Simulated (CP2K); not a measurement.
# Cu: equation of state with LDA

Cu:

```
Cu
1.0
     2.55619    0.00000    0.00000
     1.27810    2.21373    0.00000
     1.27810    0.73791    2.08712
Cu
1
Direct
  0.00000 0.00000 0.00000
```

```yaml
Program: CP2K 2026.2
Task: equation of state
Functional: LDA
Potentials_or_basis: GTH_POTENTIALS Cu GTH-PADE-q11; TZVP-MOLOPT-PBE-GTH basis
Density_cutoff: 6123 eV
k_mesh: 13 × 13 × 13
Occupations: fermi-dirac, width 0.1 eV
Spin: no spin polarisation
```

| Item | Value |
| --- | --- |
| Equilibrium volume | 11.08 Å³/atom (rough: see the caveat) |
| Bulk modulus | 186 GPa (rough) |

Energy against volume, from the lowest point:
```csv
volume (Å³/atom),energy (meV/atom)
11.102,0.00
11.338,3.33
11.574,11.78
11.810,24.62
12.047,41.38
12.283,61.55
12.519,84.70
```

All runs of the series together: 18 min on 2 threads of Arm Neoverse V1, with other jobs on the host.

Caveat: the minimum lies near or beyond the end of the volumes run; the basis of atomic orbitals isn't converged, which shifts pressures, moduli and gaps.
